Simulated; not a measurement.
# TaC: elastic constants

This session takes TaC and sets out to compute the elastic constants.

The COD entry's cell or inner coordinates are ideal or old and differ from later refinements, so a difference from it is no clean test against experiment.

Program: an electronic-structure code. Level of theory: DFT PBE, scalar-relativistic, plane waves, PAW. These are calculated values, not measurements.

1 further run of the same task is left out (set aside as unsound or not needed).

### 1 The starting structure

It takes space group Fm-3m (No. 225, cubic). The conventional cell has a = 4.469 Å, b = 4.469 Å, c = 4.469 Å, α = 90.00°, β = 90.00°, γ = 90.00°. Ta (site symmetry m-3m) is surrounded by 6 C at 2.23 Å. C (site symmetry m-3m) has 6 Ta at 2.23 Å as nearest neighbours.

Structure file:

```cif
data_structure
_symmetry_space_group_name_H-M 'Fm-3m'
_symmetry_Int_Tables_number 225
_cell_length_a 4.4691
_cell_length_b 4.4691
_cell_length_c 4.4691
_cell_angle_alpha 90.000
_cell_angle_beta 90.000
_cell_angle_gamma 90.000
_cell_volume 89.26
loop_
_atom_site_label
_atom_site_type_symbol
_atom_site_symmetry_multiplicity
_atom_site_Wyckoff_symbol
_atom_site_fract_x
_atom_site_fract_y
_atom_site_fract_z
_atom_site_occupancy
Ta1 Ta 4 a 0.00000 0.00000 0.00000 1
C1 C 4 b 0.50000 0.00000 0.00000 1
```

It is the result of an earlier relaxation at this level (volume 11.16 Å³/atom; gap on the mesh: none (metal)).

### 2 Elastic constants, atoms relaxed

Contents of input.yaml:

```yaml
crystal:
  lattice:
    - [0.0, 2.2345288511, 2.2345288511]
    - [2.2345288511, 0.0, 2.2345288511]
    - [2.2345288511, 2.2345288511, 0.0]
  atoms:
    - { symbol: Ta, position: [0.0, 0.0, 0.0] }
    - { symbol: C, position: [0.5, 0.5, 0.5] }
basis:
  ecutwfc: 240.0
kpoints:
  mp_grid: { grid: [16, 16, 16] }
hamiltonian:
  xc: pbe
scf:
  occupations: { method: fermi_dirac, width: 0.15 }
output:
  forces: true
  stress: true
  eigenvalues: true
elastic:
  mode: relaxed_ion
  amplitude: 0.005
```

On the command line:

```console
$ dft run input.yaml --threads 1 --pin off --max-ram 2560MiB --backend cpu --events-out ev --progress --plain --runs-dir out
```

Before running it: what results should come out? Wanted: C11, C12, C44; B, G, E; Poisson ratio; Debye temperature.

As calculated:

| quantity | value |
| --- | --- |
| C11, C12, C44 (relaxed-ion) | 714, 128, 186 GPa |
| B, G, E (Hill) (relaxed-ion) | 323, 223, 544 GPa |
| Poisson ratio (relaxed-ion) | 0.22 |
| Debye temperature | 581 K |

**Reading.** It is stable against strain: the least eigenvalue of C is 186 GPa. B/G = 1.45 lies under 1.75, which by Pugh's rule of thumb suggests brittle behaviour; Young's modulus ranges from about 467 to 675 GPa with direction. A measured Debye temperature of TaC is 590 K (powder; “Superconductivity and topological aspects of the rock-salt carbides NbC and TaC”, 2020, arxiv:2006.02321); the calculated 581 K misses it by -1.5 %. The runs treat Ta without spin-orbit coupling. The settings are coarse, so take the values as rough. In a metal such response values depend on mesh and smearing, which were not converged here.

**Sources of the measured values.**

Rietveld refinement of X-ray data from a commercial powder gives $a = 4.4557 \pm 0.0001$ Å at room temperature [1]. A 150 nm sputtered (111) film on sapphire, annealed at 1600 °C, is slightly rhombohedral, with a cell angle of 89.7° [2]; this describes the supported film, not the bulk cubic phase.

Magnetic susceptibility places the superconducting transition at 10.3 K both in loose powder [1] and in a flux-grown single crystal [3]. An s-wave fit to the crystal's specific heat gives a lower 9.7 K [3]. A 3 nm epitaxial (111) film on 4H-SiC has its resistive transition at 9.1 K, which the source considers consistent with stoichiometric cubic TaC [4]. Carbon vacancies, common in this carbide, lower the transition temperature.

The normal-state electronic specific-heat coefficient is $3.1 \pm 0.8$ mJ mol$^{-1}$ K$^{-2}$ for pressed powder [1]. The crystal gives 2.21 mJ mol$^{-1}$ K$^{-2}$, from a fit that left the coefficient free in case part of the sample was not superconducting [3]. Electron-phonon coupling raises this coefficient above the bare band-structure value by a factor $1+\lambda$.

The coupling constant $\lambda$, derived from the McMillan formula with $\mu^* = 0.13$, is $0.65 \pm 0.03$ for the powder [1] and 0.986 for the crystal [3]. With nearly equal transition temperatures, the difference lies in the Debye temperatures used; the larger $\lambda$ rests on a resistive one that is unusually low for so stiff a carbide, and is therefore doubtful.

Sources

[1] "Superconductivity and topological aspects of the rock-salt carbides NbC and TaC" (2020, arXiv:2006.02321)
[2] "Designing low-cost TaC virtual substrates for $Al_xGa_{1-x}N$ epitaxy" (2022, arXiv:2208.11769)
[3] "Superconductivity in centrosymmetric topological superconductor candidate TaC" (2021, arXiv:2102.02003)
[4] "Bottom-up growth of monolayer honeycomb SiC" (2023, arXiv:2301.06498)

From “Superconductivity and topological aspects of the rock-salt carbides NbC and TaC”, 2020, arxiv:2006.02321, for a powder of TaC: debye temperature 590 ± 20 K.

Wall-clock times with 2 atoms in the input: PBE cell relaxation (2 runs), 9.5 to 11 s each; PBE elastic-constant run, 23 s. They ran on one thread of Intel Xeon 6975P-C (Granite Rapids). This isn't a like-for-like benchmark. The hosts were shared, and the program was a development build.
